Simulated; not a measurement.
GeSe:

```
CELL_PARAMETERS angstrom
0.00000 2.80845 2.80845
2.80845 0.00000 2.80845
2.80845 2.80845 0.00000
ATOMIC_POSITIONS crystal
Se 0.50000 0.50000 0.50000
Ge 0.00000 0.00000 0.00000
```

Measurements of this composition are mostly on another form, of space group No. 62.

Base run:

```yaml
Program: an electronic-structure code
Functional: RPBE
Potentials_or_basis: built-in PAW
Cutoff: "420 eV (not typed: the program's choice for these potentials)"
k_mesh: 8 × 8 × 8
Occupations: fermi-dirac, width 0.05 eV
Spin: no spin polarisation
```

Its results: band gap on the k mesh 0.12 eV, direct; pressure 3.2 GPa.

Problem. The run is repeated on the same cell with these changes: functional from RPBE to BLYP. What comes out?

Solution. Band gap on the k mesh 0.05 eV, direct; pressure 6.6 GPa.

Caveats: the PAW data sets come from PBE, with cores solved anew for the run's functional, which leaves a small shift of forces and pressure.

Wall time of the runs with 2 atoms in the input: RPBE band structure, 1.2 s; BLYP band structure, 1.2 s. They ran on 2 threads of Intel Xeon 6975P-C (Granite Rapids). The times give a sense of scale, and aren't a controlled comparison. The hosts were shared, and the program was a development build.
